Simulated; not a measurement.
# A series in volume scale on CeS

All results are calculated. Periodic Kohn-Sham DFT of a crystal at fixed atoms, scaled to volume_scale times the given cell; pressure positive in compression, energy less spherical unpolarised free atoms, largest_vzz the field gradient of largest size among the nuclei.

The cell before it is scaled or strained (space group Fm-3m, No. 225):
```
cell vectors (Å)
   0.0000     2.8416     2.8416
   2.8416     0.0000     2.8416
   2.8416     2.8416     0.0000
atoms (fractions of the cell vectors)
Ce  0.00000  0.00000  0.00000
S   0.50000  0.50000  0.50000
```

Settings of every row: method all-electron LAPW; functional PBE; relativity scalar; k mesh 10x10x10; filling fermi-dirac; smearing width 0.03 eV; basis error target 0.25 meV/atom; nucleus gaussian.

Atom start moment: 0 on all atoms.

Limits: no spin-orbit coupling on heavy atoms; open f shell, the state may not be the lowest; the cell comes from a prototype or a list of computed structures and needn't be the stable phase.

| row | volume scale | V (Å³/atom) | energy less free atoms (eV/atom) | pressure (GPa) |
| --- | --- | --- | --- | --- |
| 1 | 0.96 | 22.027 | -7.0462 | 4.083 |
| 2 | 0.98 | 22.486 | -7.0549 | 2.024 |
| 3 | 1 | 22.945 | ? | ? |
| 4 | 1.02 | 23.404 | -7.0561 | -1.459 |
| 5 | 1.04 | 23.863 | -7.0498 | -2.926 |

Question: what energy less free atoms and pressure should row 3 give?

Worked fit of energy less free atoms. Take u = (V_r/V)^(2/3) − 1 with V_r = 22.945 Å³ an atom, which is twice the finite (Eulerian) strain; such expansions in the strain, on which the Birch-Murnaghan equation of state is built, carry the rest volume and the bulk modulus. The shown rows have u = 0.02759, 0.01356, -0.01312, -0.02581. Least squares give energy less free atoms = −7.05799 + 0.0418 × u + 13.95 × u² eV/atom; a straight line predicts inner rows, each left out in turn, worse (root mean square 0.0057 against 0.0001 eV/atom). All shown rows lie on it to the printed digit. The withheld row has u = 0, so the fit gives −7.05799 + 0.0418 × (0) + 13.95 × (0)² = -7.0580 eV/atom.

The calculation gave -7.058 eV/atom. The fit meets it to the printed digit.

Worked fit of pressure. Take u = (V_r/V)^(2/3) − 1 with V_r = 22.945 Å³ an atom, which is twice the finite (Eulerian) strain; such expansions in the strain, on which the Birch-Murnaghan equation of state is built, carry the rest volume and the bulk modulus. The shown rows have u = 0.02759, 0.01356, -0.01312, -0.02581. Least squares give pressure = 0.1844 + 130.524 × u + 389.6 × u² GPa; a straight line predicts inner rows, each left out in turn, worse (root mean square 0.16 against 0.005 GPa). The rows lie off it by 0.001, -0.002, 0.002, -0.001. The withheld row has u = 0, so the fit gives 0.1844 + 130.524 × (0) + 389.6 × (0)² = 0.184 GPa.

The calculation gave 0.185 GPa. The fit lies 0.001 GPa (0.014 % of the column's range) below it, one unit of the last digit.

Time and hardware: 5 timed runs behind this (inputs of 2 atoms) took 11 to 22 s of wall time each (median 11 s), on one thread (processor not recorded). Launch command: `dft run input.yaml --threads 1 --pin off --max-ram 3072MiB --backend cpu --events-out ev --progress --plain --runs-dir out`. The program was a development build.
